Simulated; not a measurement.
# TlI

**What was measured.** A cell as deposited of orthorhombic TlI (space group Cmcm), temperature not stated, from the Crystallography Open Database (1963), has axes, shortest first, 4.582, 5.251, 12.920 Å and 38.86 Å³/atom.

Level of theory: DFT, r²SCAN, scalar-relativistic, no spin polarisation; plane waves to 500 eV with PAW datasets, 6×6×4 k-mesh, Gaussian smearing of 0.05 eV. The datasets are the program's generated set soft_2.

```yaml
crystal:
  lattice:
    - [2.33859, -6.53014, 0.00000]
    - [2.33859, 6.53014, 0.00000]
    - [0.00000, 0.00000, 5.25724]
  atoms:
    - { symbol: Tl, position: [0.60839, 0.39161, 0.25000] }
    - { symbol: Tl, position: [0.39161, 0.60839, 0.75000] }
    - { symbol: I, position: [0.86439, 0.13561, 0.25000] }
    - { symbol: I, position: [0.13561, 0.86439, 0.75000] }
```

The chain of runs began from a cell as deposited in COD, expanded in volume.

The cell above was scaled in volume, and shape and atoms were relaxed at each volume within its symmetry. Energies are counted from the cell above.

Cell and atoms are those of this level's equilibrium.

| V (Å³/atom) | ΔE (meV/atom) | P from the stress (GPa) |
| --- | --- | --- |
| 38.537 | 3.58 | 0.72 |
| 39.340 | 0.89 | 0.35 |
| 40.142 | 0.00 | 0.01 |
| 40.945 | 0.54 | -0.25 |
| 41.748 | 2.41 | -0.49 |
| 42.952 | 7.11 | -0.75 |

Do the energies and the pressures agree? Compare −ΔE/ΔV between neighbouring points (1 meV/Å³ = 0.1602 GPa) with the mean of their pressures.

```
interval (Å³/atom)  −ΔE/ΔV (GPa)  mean P (GPa)
    38.54 to 39.34           0.5           0.5
    39.34 to 40.14           0.2           0.2
    40.14 to 40.95          -0.1          -0.1
    40.95 to 41.75          -0.4          -0.4
    41.75 to 42.95          -0.6          -0.6
```
They differ by 0.01 GPa at most.

What do the two routes give for V0, B0 and B0′?

A third-order Birch–Murnaghan fit of the energies: V0 = 40.21 Å³/atom, B0 = 14.7 GPa, B0′ = 7.2. A polynomial of P in ln V, with B = −dP/d ln V at P = 0: V0 = 40.19 Å³/atom, B0 = 14.9 GPa, B0′ = 7.4.

B0·V0 = 14.7 GPa × 40.21 Å³ = 3.69 eV/atom sets the scale: near the minimum ΔE ≈ ½ B0 V0 x², with x = V/V0 − 1, and a pressure of 0.15 GPa squeezes the volume by about 1 %. At the ends of the curve: x = −4.2 % predicts 3.2 meV/atom and the run gives 3.6; x = +6.8 % predicts 8.5 meV/atom and the run gives 7.1. The curve is steeper than the parabola on the compressed side and flatter on the expanded side: the bulk modulus rises with pressure.

**Against experiment.** r²SCAN gives 4.677, 5.257, 13.060 Å and 40.14 Å³/atom, +3.3 % in volume (+1.1 % in length) from the database's cell. The axes miss by +2.1 %, +0.1 %, +1.1 %. The static lattice lacks zero-point motion and thermal expansion, roughly 2.1 to 5.3 % in volume at 300 K (room temperature assumed) by Grüneisen's rule, γ·3k_BT/(B0·V0) with γ of 1 to 2.5, so this level's own overestimate is larger than the figure, nearer 5 to 9 %. Spin–orbit coupling, left out, also moves the volume of such heavy elements' compounds.

For elements this heavy, spin–orbit coupling would shift levels and gaps; it isn't included here.

Wall-clock times with 4 atoms in the input, where recorded: r2SCAN fixed-volume relaxation (5 runs), 40 to 56 s each; r2SCAN single point, 52 s. They ran on 4 threads of Intel Xeon Platinum 8259CL (Skylake/Cascade Lake). Launch command: `dft run input.yaml --threads 4 --pin off --max-ram 7168MiB --backend cpu --events-out ev --progress --plain --runs-dir out`. This isn't a like-for-like benchmark. The hosts were shared, and the program was a development build.
